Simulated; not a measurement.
A first try at a Berry-phase polarisation of MgO, space group P-6m2, using the program, Python API.

Script `mgo.py`:
```python
import dft
import numpy as np
from pymatgen.core import Lattice, Structure
from pymatgen.io.ase import AseAtomsAdaptor


def main() -> None:
    pmg_structure = Structure(
        Lattice([[2.938021, 0.0, 0.0], [-1.46901, 2.544401, 0.0], [0.0, 0.0, 2.67968]]),
        ['Mg', 'O'],
        [
            [0.0, 0.0, 0.0],
            [1 / 3, 2 / 3, 0.5],
        ],
    )
    structure = dft.Crystal.from_ase(AseAtomsAdaptor.get_atoms(pmg_structure))

    def polarisation(structure):
        return (
            structure.calculation()
            .basis(550)
            .functional(dft.Functional.PBESOL)
            .scf(tolerance=1e-09)
            .kpoints(12, 12, 8)
            .relax()
            .elastic('clamped_ion')
            .occupations('fixed')
            .polarization()
            .run()
            .polarization()
        )


    vectors = np.array(structure.lattice.vectors)
    shifted = structure.move(0, to=np.array(structure.sites[0].position) + 0.02 * np.linalg.inv(vectors)[1])
    before, after = polarisation(structure), polarisation(shifted)
    for label, p in (('as typed', before), ('shifted', after)):
        print(label, 'reduced polarisation:', [round(axis.reduced, 4) for axis in p.axes], 'modulo', p.modulus)
    change = np.array([b.reduced - a.reduced for a, b in zip(before.axes, after.axes)])
    change -= before.modulus * np.round(change / before.modulus)
    dipole = change @ vectors
    print('dipole change (e A):', np.round(dipole, 4) + 0.0)
    print('column of the Born charge of', structure.sites[0].symbol, 'for a shift along y:', np.round(dipole / 0.02, 2) + 0.0)


if __name__ == '__main__':
    main()
```

Output of `python mgo.py`:
```text
Traceback (most recent call last):
  File "mgo.py", line 47, in <module>
    main()
    ~~~~^^
  File "mgo.py", line 36, in main
    before, after = polarisation(structure), polarisation(shifted)
                    ~~~~~~~~~~~~^^^^^^^^^^^
  File "mgo.py", line 26, in polarisation
    .elastic('clamped_ion')
     ~~~~~~~^^^^^^^^^^^^^^^
  ...
dft.errors.InputError: .elastic: this is already a relax run, and a run has one kind. Branch from the calculation before .relax(…) to get a elastic run with the same settings
```
(Library frames cut from the traceback.)

Why does it end like this?

The fault: two kinds of run are asked of one calculation. Mended:

```diff
--- before
+++ after
@@ -24,4 +24,2 @@
             .kpoints(12, 12, 8)
-            .relax()
-            .elastic('clamped_ion')
             .occupations('fixed')
```

With that change:

```console
$ python mgo.py
as typed reduced polarisation: [1.3333, 4.6667, 3.0] modulo 2
shifted reduced polarisation: [1.3412, 4.6823, 3.0] modulo 2
dipole change (e A): [0.     0.0398 0.    ]
column of the Born charge of Mg for a shift along y: [0.   1.99 0.  ]
```

The structure comes from a database of computed cells and needn't be a stable or known phase. Polarisation is defined up to a quantum, so only the change along a continuous path has meaning. Timing: 22 s on 1 thread of Arm Neoverse V2, on a shared host, peak memory 0.51 GiB.
